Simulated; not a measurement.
BiS, a slab with vacuum:

```xyz
4
Lattice="2.8471 -2.8045 0.0000 2.8471 2.8045 0.0000 -1.6583 0.0000 10.9252" Properties=species:S:1:pos:R:3 pbc="T T T"
Bi    3.5270    0.0000    7.1811
Bi    0.5089    0.0000    3.7442
S     0.4980    0.0000    6.7125
S     3.5379    0.0000    4.2127
```

Below is the output of the program for this cell. Logs are shortened: lines on timing, memory, paths and dates and some standing lists are left out, and cuts for length are marked.

```text
Warning: RAYON_NUM_THREADS=2 ignored (pool sized by the plan → 2); use --threads N
LAPW: plane waves up to 7.210 Å⁻¹, error target 2.0e-3 eV per atom; small_component_spin mean_spin; S in spheres of 1.174 Å, 14 of its electrons in bands, Dirac shells []; Bi in spheres of 1.532 Å, 37 of its electrons in bands, Dirac shells [] (how accurate: hamiltonian.pseudopotentials.lapw.basis_error, Limitations)
Engine: dft, aarch64-unknown-linux-gnu
Pseudopotentials: kind: all_electron
Pseudopotential: Bi, LAPW, valence charge 37, lapw/all_electron/scalar/gaussian/Bi, Koelling and Harmon's equation, gaussian nucleus
Pseudopotential: S, LAPW, valence charge 14, lapw/all_electron/scalar/gaussian/S, Koelling and Harmon's equation, gaussian nucleus
Functional definition: PBEsol
  exchange = pbesol_x
  correlation = pbesol_c
[... 41 lines left out ...]
  Basis errors (estimates in eV, not in F): energy 9.0e-4 per atom: plane waves 8.2e-4 (4.9e-4 summed), levels above the bands 4.7e-64, relativity 6.6e-8, radial functions 8.5e-5, core shells 3.8e-8; eigenvalues (radial functions only) 1.1e-5; not estimated: angular momenta, meshes, grids; target (lapw.basis_error) 2.0e-3; muffin-tin radii S 1.174 Å, Bi 1.532 Å
--- Forces (eV/Å), atoms counted from 1 ---
  atom   1  Bi     0.04965783     0.00000000    -0.17730768
  atom   2  Bi    -0.04965783     0.00000000     0.17730768
  atom   3  S     -0.04485147     0.00000000    -0.10157677
  atom   4  S      0.04485147     0.00000000     0.10157677
  max |Σ_I F_I| component: 0.00e0 eV/Å
--- Stress (GPa, compression-positive) ---
       -1.906547       0.000000       0.053118
        0.000000      -1.500530       0.000000
        0.053118       0.000000      -0.808475
  P = ⅓ Tr σ = -1.4052 GPa (-14.052 kbar)
--- Band table (eV; the first three rows and the last of 44) ---
  k-point 0: bands = ["-200.1884", "-200.1884", "-148.0673", "-148.0673", "-145.2682", "-145.2682", "-145.2601", "-145.2601", "-145.2258", "-145.2258", "-143.2506", "-143.2506", "-143.2505", "-143.2505", "-143.2238", "-143.2238", "-143.2214", "-143.2214", "-143.2052", "-143.2052", "-143.2021", "-143.2021", "-143.1969", "-143.1969", "-86.3042", "-86.3042", "-86.2990", "-86.2990", "-86.2120", "-86.2120", "-17.7338", "-17.7316", "-17.7075", "-17.7047", "-17.6259", "-17.6185", "-17.6162", "-17.6084", "-17.6015", "-17.5985", "-9.2906", "-8.2530", "-3.9833", "-2.9839", "0.6767", "1.3113", "1.4030", "2.1063", "2.1902", "3.9238", "4.8287", "7.2328", "8.1699", "9.0112", "9.2168", "9.6362", "9.7391", "9.8704", "10.8239", "11.9157", "12.7934", "12.8751"]
  k-point 1: bands = ["-200.1884", "-200.1884", "-148.0673", "-148.0673", "-145.2682", "-145.2682", "-145.2601", "-145.2601", "-145.2258", "-145.2258", "-143.2506", "-143.2506", "-143.2505", "-143.2505", "-143.2238", "-143.2238", "-143.2214", "-143.2214", "-143.2052", "-143.2052", "-143.2021", "-143.2021", "-143.1969", "-143.1969", "-86.3042", "-86.3042", "-86.2990", "-86.2990", "-86.2120", "-86.2120", "-17.7338", "-17.7315", "-17.7075", "-17.7047", "-17.6259", "-17.6185", "-17.6162", "-17.6084", "-17.6015", "-17.5985", "-9.2906", "-8.2530", "-3.9835", "-2.9834", "0.6792", "1.3113", "1.4031", "2.1063", "2.1901", "3.9169", "4.7789", "7.4645", "8.1705", "9.0080", "9.2153", "9.5547", "9.7192", "9.8696", "10.8275", "11.1277", "12.8083", "12.8722"]
  k-point 2: bands = ["-200.1884", "-200.1884", "-148.0673", "-148.0673", "-145.2682", "-145.2682", "-145.2601", "-145.2601", "-145.2258", "-145.2258", "-143.2506", "-143.2506", "-143.2505", "-143.2505", "-143.2238", "-143.2238", "-143.2214", "-143.2214", "-143.2052", "-143.2052", "-143.2021", "-143.2021", "-143.1969", "-143.1969", "-86.3042", "-86.3042", "-86.2990", "-86.2990", "-86.2120", "-86.2120", "-17.7286", "-17.7266", "-17.7109", "-17.7081", "-17.6231", "-17.6167", "-17.6159", "-17.6097", "-17.6009", "-17.5991", "-9.1394", "-8.1171", "-4.3689", "-3.3615", "0.6336", "1.5130", "1.5672", "2.3098", "2.5948", "3.8809", "4.8595", "7.1061", "7.9055", "8.1586", "8.7040", "9.1100", "9.6967", "10.1680", "11.1540", "11.9532", "12.4707", "12.7641"]
  k-point 43: bands = ["-200.1884", "-200.1884", "-148.0673", "-148.0673", "-145.2682", "-145.2682", "-145.2601", "-145.2601", "-145.2258", "-145.2258", "-143.2506", "-143.2506", "-143.2505", "-143.2505", "-143.2238", "-143.2238", "-143.2214", "-143.2214", "-143.2052", "-143.2052", "-143.2021", "-143.2021", "-143.1969", "-143.1969", "-86.3043", "-86.3043", "-86.2991", "-86.2991", "-86.2120", "-86.2120", "-17.7532", "-17.7518", "-17.6802", "-17.6792", "-17.6234", "-17.6200", "-17.6140", "-17.6101", "-17.5859", "-17.5854", "-7.2796", "-7.1321", "-5.0665", "-4.9096", "-0.6490", "-0.1668", "0.2896", "0.7687", "2.3856", "2.6171", "6.3844", "6.7096", "8.3656", "8.6662", "8.8164", "8.9913", "11.3090", "11.4743", "12.0638", "12.7385", "13.0102", "13.2513"]
```

Task: What input gives this log?

Result: Band structure with PBEsol, no spin polarisation. The files as run (others can give the same):

input.yaml
```yaml
crystal:
  lattice:
    - [2.847108, -2.804516, 0.0]
    - [2.847108, 2.804516, 0.0]
    - [-1.658287, 0.0, 10.92523]
  atoms:
    - { symbol: Bi, position: [0.810825, 0.810825, 0.657291] }
    - { symbol: Bi, position: [0.189175, 0.189175, 0.342709] }
    - { symbol: S, position: [0.266391, 0.266391, 0.614405] }
    - { symbol: S, position: [0.733609, 0.733609, 0.385595] }
kpoints:
  mp_grid: { grid: [7, 7, 3] }
  band_path:
    path:
      - [0.0, 0.0, 0.0]
      - [-0.5, -0.5, 0.0]
      - [-0.5082581923, -0.5082581923, 0.2135868934]
      - [-0.5, -0.5, 0.5]
      - [-0.5210255226, -0.4789744774, 0.5]
    npoints: 10
scf:
  occupations: { method: fermi_dirac, width: 0.05 }
hamiltonian:
  xc: pbesol
  pseudopotentials: { kind: all_electron, lapw: { basis_error: 0.002 } }
output:
  forces: true
  stress: true
  eigenvalues: true
```

Potentials or basis: all-electron LAPW, scalar-relativistic.
Launch:
```console
$ dft run input.yaml --threads 2 --pin off --max-ram 8192MiB --backend cpu --events-out ev --progress --plain --runs-dir out
```

Caveat: spin-orbit coupling is left out, which moves the levels of the heavy elements.

Cost: the PBEsol band structure behind this (4 atoms in its input) needed 43 s of wall time on 2 threads of Arm Neoverse V2, with a peak memory of 0.61 GiB. The host was shared, and the program was a development build.
